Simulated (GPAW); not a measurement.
TaN:

```xyz
2
Lattice="0.0000 2.2113 2.2113 2.2113 0.0000 2.2113 2.2113 2.2113 0.0000" Properties=species:S:1:pos:R:3 pbc="T T T"
Ta    2.2113    2.2113    2.2113
N     0.0000    0.0000    0.0000
```

The cell comes from a database or a generator and needn't be the stable form of this composition.

| Property | Result |
| --- | --- |
| Program | GPAW 26.7.0 |
| Task | relaxation of cell and atoms |
| Functional | BLYP |
| Potentials or basis | PAW data sets generated in the run's folder for this functional |
| Cutoff | 800 eV |
| Basis | pw |
| k mesh | 10 × 10 × 10 |
| Occupations | fermi-dirac, width 0.05 eV |
| Spin | no spin polarisation |

At the start: pressure 7.6 GPa; volume 10.81 Å³/atom.

Q: How do energy, volume and symmetry change on relaxing?

A: Over 3 steps the energy falls by 7.0 meV/atom and the volume is 11.07 Å³/atom (+2.4 %); space group Fm-3m (No. 225, to 0.05 Å).

Step by step:
```tsv
step	energy change (eV)	largest force (eV/Å)	pressure (GPa)	volume (Å³)
1	0.0000	0.0000	7.60	21.63
2	-0.0096	0.0000	4.00	21.87
3	-0.0140	0.0000	0.11	22.14
```

Final structure:
```yaml
crystal:
  lattice:
    - [0.00000, 2.22872, 2.22872]
    - [2.22872, 0.00000, 2.22872]
    - [2.22872, 2.22872, 0.00000]
  atoms:
    - { symbol: Ta, position: [0.50000, 0.50000, 0.50000] }
    - { symbol: N, position: [0.00000, 0.00000, 0.00000] }
```

Caveat: the real-space grid changes only in steps as the cell moves.

The BLYP cell relaxation behind this (2 atoms in its input) took 65 s of wall time on one thread of Arm Neoverse V1. The host was shared, so the time is rough.
